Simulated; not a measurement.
## YSb under pressure: fit and missing row

YSb, Fm-3m, a = 6.204 Å. The structure is a COD entry; whether it is the stable form wasn't checked. The program: PBE, PAW, 420 eV, Γ-centred 12×12×12 mesh on 2 atoms, Gaussian smearing 0.10 eV; no spin polarisation. Cell and atoms are relaxed at each pressure, and no other structure is tried, so the rows at high pressure may lie past a change of phase.

| V (Å³/atom) | P (GPa) |
| --- | --- |
| 19.442 | 60.01 |
| ? | 30.02 |
| 25.042 | 14.99 |
| 26.817 | 8.00 |
| 28.537 | 2.97 |
| 29.853 | 0.00 |
| 31.583 | -3.03 |

Problem. Take V0 = 29.853 Å³/atom, fit the third-order Birch–Murnaghan form to the other rows, and predict the missing volume.

Solution. With the Eulerian strain f = ½[(V0/V)^(2/3) − 1] and y = P/[3f(1 + 2f)^(5/2)], the form is the line y = B0 + 1.5 B0 (B0′ − 4) f. Rows (f, y): 0.16548, 59.1; 0.06215, 60.0; 0.03706, 60.2; 0.01526, 60.2; -0.01843, 60.2. Means f = 0.05230, y = 59.940; Σ(Δf)² = 0.01951, ΣΔfΔy = -0.1265; the slope is their ratio. y = 60.28 − 6.481 f GPa, so B0 = 60.3 GPa and B0′ = 4 + 2 × (-6.481)/(3 × 60.28) = 3.93. P = 30.02 GPa is met at f = 0.10447 (y = 59.60), so V = V0 (1 + 2f)^(−3/2) = 22.458 Å³/atom. The run gave 22.466 Å³/atom, so the fit is 0.008 Å³/atom too low, within twice the rms miss on the fitted rows (0.005 Å³/atom).

The mesh isn't the same in all rows (12×12×12, 14×14×14).

Run times: 7 of the runs behind this (inputs of 2 atoms) took 12 to 22 s of wall time each (median 13 s), on 1 to 2 threads of Intel Xeon Platinum 8259CL (Skylake/Cascade Lake), where recorded. Of these: PBE cell relaxation, 12 s on 2 threads. Some hosts were shared with other jobs. The program was a development build.
